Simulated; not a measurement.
**Calculated ²⁰⁹Bi NMR of the central transition for Si₃Bi₄O₁₂**

Cell: an entry of the Crystallography Open Database (COD) whose atoms were relaxed with PBE, the cell held.

Space group I-43d (No. 220); a = 10.3000 Å.

```
site  Wyckoff  site symmetry       x       y       z
  Si      12a           -4..  0.3750  0.0000  0.2500
  Bi      16c            .3.  0.0814  0.0814  0.0814
   O      48e              1  0.0608  0.1307  0.2887
```

One atom of each set is listed; the run and its k-mesh use a cell of 38 atoms with edges of 8.92, 8.92, 8.92 Å.

Level of theory: DFT, PBE, plane waves and PAW, scalar-relativistic, 420 eV cutoff, Γ-centred 4×4×4 k-points, Fermi–Dirac smearing 0.02 eV.

²⁰⁹Bi has I = 9/2 and Q = -516.0 mb (Pyykkö 2018); at 14.1 T its Larmor frequency is ν₀ = 98.2 MHz (from the bare nuclear moment; shielding lowers the observed one by a per cent or two). Only the quadrupole interaction is simulated: positions count from each site's isotropic chemical shift, and shift anisotropy, dipolar and J coupling are left out.

Problem. What does the ²⁰⁹Bi spectrum (static powder) show for each site?

Solution. 

| site | first shell | C_Q (MHz) | η | P_Q (MHz) | δ_QIS (ppm) | breadth (kHz) |
| --- | --- | --- | --- | --- | --- | --- |
| Bi | 6 O at 2.21–2.57 Å | 362 | 0.00 | 362 | -18867 | 9647 |

δ_QIS = −(ν_Q²/30ν₀²)[I(I+1) − 3/4](1 + η²/3) × 10⁶ ppm with ν_Q = 3|C_Q|/[2I(2I−1)]; it falls as 1/B₀² in ppm, and the breadth as 1/B₀ in kHz.

An axis of threefold or higher order runs through Bi, so V_zz lies along it and η is zero.

With ν_Q/ν₀ up to 0.15, terms beyond second order are no longer negligible.

Spin–orbit coupling is left out, which by the program's warning shifts gradients at and beside heavy atoms such as Bi by some per cent, and by up to a factor of two. Newer work puts Q(²⁰⁹Bi) near −420 mb, which would lower these couplings by about a fifth.

Timing: the run behind this (38 atoms in its input) took 13 min (wall time) on one thread of Arm Neoverse N1. The command was `dft run input.yaml --threads 1 --pin off --max-ram 3072MiB --backend cpu --events-out ev --progress --plain --runs-dir out`. The host was shared with other jobs. The program was a development build.
